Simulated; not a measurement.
**Calculated 17O NMR of the central transition for As2O3**

Cell: a Materials Project structure (computed, not necessarily an observed phase).

Space group P4_2/n:1 (No. 86); a = 6.9025, c = 7.8870 Å.

| site | Wyckoff | site symmetry | x | y | z |
| --- | --- | --- | --- | --- | --- |
| As | 8g | 1 | 0.7749 | 0.4529 | 0.1084 |
| O9 | 8g | 1 | 0.6825 | 0.3419 | 0.9180 |
| O17 | 4e | 2.. | 0.0000 | 0.5000 | 0.5010 |

One atom of each set is listed.

Computed with an electronic-structure code: DFT, r2SCAN, plane waves and PAW, scalar-relativistic, 500 eV cutoff, Γ-centred 4×4×3 k-points, Fermi–Dirac smearing 0.02 eV.

17O has I = 5/2 and Q = -25.58 mb (Pyykkö 2018); at 35.2 T its Larmor frequency is ν₀ = 203.3 MHz. Only the quadrupole interaction is simulated: positions count from each site's isotropic chemical shift, and J coupling is left out, as are shift anisotropy and dipolar coupling, which fast spinning averages.

Task: Simulate the second-order pattern (fast magic-angle spinning, Gaussian broadening 0.2 kHz) of site O9 (2 As at 1.79–1.80 Å, angle 127°).

Result: The calculation gives C_Q = -7.64 MHz and η = 0.47, so ν_Q = 1.15 MHz and the centre of gravity lies at -9.10 ppm (-1.85 kHz).

offset (kHz), height and a bar:
```
   -4.683          0 
   -4.529          2 #
   -4.375          7 ##
   -4.221          9 ###
   -4.067          9 ###
   -3.913         10 ###
   -3.759         10 ###
   -3.605         12 ####
   -3.451         23 #######
   -3.297         32 ##########
   -3.143         35 ###########
   -2.989         38 ############
   -2.835         43 #############
   -2.681         52 ################
   -2.527         83 #########################
   -2.373        100 ##############################
   -2.219         81 ########################
   -2.065         73 ######################
   -1.911         71 #####################
   -1.757         72 ######################
   -1.603         77 #######################
   -1.449         91 ###########################
   -1.295         98 #############################
   -1.141         79 ########################
   -0.987         66 ####################
   -0.833         59 ##################
   -0.679         54 ################
   -0.525         50 ###############
   -0.371         46 ##############
   -0.217         30 #########
   -0.063          6 ##
    0.092          0
```

At O9 V_zz runs parallel to the line that joins its two neighbours (within 3°).

Hardware: 1 thread of Arm Neoverse V2 (aarch64; 8 cores open to the job, memory cap 2.5 GiB, no GPU), a shared host with a load of 0.7 a core. Wall time 1.8 min, CPU time 1.8 min, peak memory 1.5 GiB.
